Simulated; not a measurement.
The system is Ni.

```
Ni
1.0
     0.00000    1.73757    1.73757
     1.73757    0.00000    1.73757
     1.73757    1.73757    0.00000
Ni
1
Direct
  0.00000 0.00000 0.00000
```

Base run:

```yaml
Program: an electronic-structure code
Functional: RPBE
Potentials_or_basis: all-electron LAPW, scalar-relativistic
Cutoff: 320 eV (chosen from the basis error)
Basis_error_allowed: 0.001 eV/atom
k_mesh: 13 × 13 × 13
Occupations: fermi-dirac, width 0.05 eV
Spin: collinear spin, ferromagnetic start
Starting_moments: "[1.0] μB"
```

Its results: pressure 13.9 GPa; net moment 0.63 μB per cell; site moments Ni +0.66 μB.

**Question.** After a change of settings the same cell gave: pressure -2.4 GPa; net moment 0.63 μB per cell; site moments Ni +0.65 μB. Which change was it?
A. functional from RPBE to PBEsol
B. functional from RPBE to PBE; occupations from fermi-dirac, width 0.05 eV to gaussian, width 0.021 eV
C. functional from RPBE to PBE
D. functional from RPBE to LDA

**Answer.** A.

PBEsol binds more tightly than RPBE, so the same cell stands under less pressure.

Timing: 7 timed runs behind this took 5.6 to 16 s of wall time each (median 7.3 s), on 2 threads of Intel Xeon 6975P-C (Granite Rapids) or Intel Xeon Platinum 8488C (Sapphire Rapids). The hosts were shared, so the times are rough. The program was a development build.
